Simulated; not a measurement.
## Trends among crystals of one structure type (Fm-3m)

All 4 crystals share space group Fm-3m (No. 225) and the same kinds of sites, 2 atoms in the primitive cell. They are database entries and needn't be the stable phases. The set is a selection: crystals with gaps under 0.25 eV or edges off the refined points were left out. Cells are relaxed by PAW under the functional.

Quantity: Kohn-Sham band edges (generalised Kohn-Sham for r²SCAN; the gap between refined extrema, the direct gap on the fine mesh). Level: r²SCAN, all-electron LAPW, scalar-relativistic.

```csv
crystal,cell (conventional),fine k mesh,smearing (eV)
LiF,a = 3.990 Å,16×16×16,none
MgS,a = 5.203 Å,14×14×14,none
MgSe,a = 5.472 Å,12×12×12,none
NaH,a = 4.794 Å,14×14×14,none
```

Question: Rank them by gap, lowest first.
A. MgSe
B. NaH
C. MgS
D. LiF

Answer: A (2.48 eV), C (3.46 eV), B (4.40 eV), D (10.33 eV).

All values:

```csv
crystal,gap (eV),least direct gap (eV),electron conductivity mass (mₑ),ε∞ without local fields (PAW)
LiF,10.33,10.33,0.879,1.98
MgS,3.46,4.64,0.353,5.16
MgSe,2.48,3.44,0.298,5.98
NaH,4.40,5.27,0.478,2.86
```

Limits of these numbers: semilocal gaps are low, and light masses and ε∞ follow the gap; no spin-orbit coupling on heavy atoms (MgSe).

Run times: 12 timed runs behind this (inputs of 2 atoms) took 2.9 to 36 s of wall time each (median 22 s), on one thread of various Arm Neoverse and Intel Xeon processors. Launch command: `dft run input.yaml --threads 1 --pin off --max-ram 3072MiB --backend cpu --events-out ev --progress --plain --runs-dir out`. The hosts were shared, and the program was a development build.
